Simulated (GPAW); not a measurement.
Runs of GPAW 26.7.0 on TiSe2. The structure is trigonal, space group P-3m1 (No. 164). Conventional cell: a = 3.536 Å, b = 3.536 Å, c = 6.004 Å, α = 90.00°, β = 90.00°, γ = 120.00°. Se (site symmetry 3m) is surrounded by 3 Ti at 2.55 Å. Ti (site symmetry -3m) has 6 Se at 2.55 Å as nearest neighbours. 

```tsv
task	level	potentials or basis	cell	k mesh	cutoff (eV)	maxiter	optimizer	fmax	max steps	data set	mesh quality	gap on the mesh (eV)	pressure (GPa)	relaxed volume (Å³/atom)	largest force (eV/Å)
relaxation of cell and atoms	WC	PAW data sets generated in the run's folder for this functional, pw	relaxed	6 × 6 × 3	600	150	FIRE	0.01 eV/Å	60	-	not flagged	none	0.0	20.67	-
single point	HSE06	GPAW PAW data sets (gpaw-data 1.2.1), pw	as given	4 × 4 × 2	450	60	-	-	-	-	coarse	none	-	-	0.17
single point	PBE0	GPAW PAW data sets (gpaw-data 1.2.1), pw	as given	4 × 4 × 2	450	60	-	-	-	-	coarse	none	-	-	0.23
relaxation of cell and atoms	RPBE+D3	the program's PAW data sets (release 1.2.1) made for this functional, pw	relaxed	6 × 6 × 3	600	150	LBFGS	0.05 eV/Å	40	-	not flagged	none	0.2	(a)	0.03
```

Alike in all rows: no spin polarisation; smearing fermi-dirac 0.05 eV.

**Question.** Fill in the values left out.

**Answer.** (a) 21.91.

Caveats: some runs use coarse meshes; this functional lacks dispersion, which binds the layers, so the pressure and a relaxed spacing across them are unreliable (some runs); the real-space grid changes only in steps as the cell moves (some runs); exact exchange converges slowly with the k mesh, and this mesh is small (some runs); the PAW data sets were made with another functional, which shifts forces and pressure a little (some runs).

A k mesh can miss the band edges, and the runs leave out spin-orbit coupling on Se.

A gap of «none» marks a metal or a gap under the smearing width.

Wall time of the runs with 3 atoms in the input: RPBE+D3 cell relaxation, 17 s; WC cell relaxation, 2.8 min; PBE0 single point, 22 min; HSE06 single point, 27 min. They ran on one thread of AMD EPYC 9R45 (Zen 5). The times give a sense of scale, and aren't a controlled comparison. The hosts were shared with other jobs.
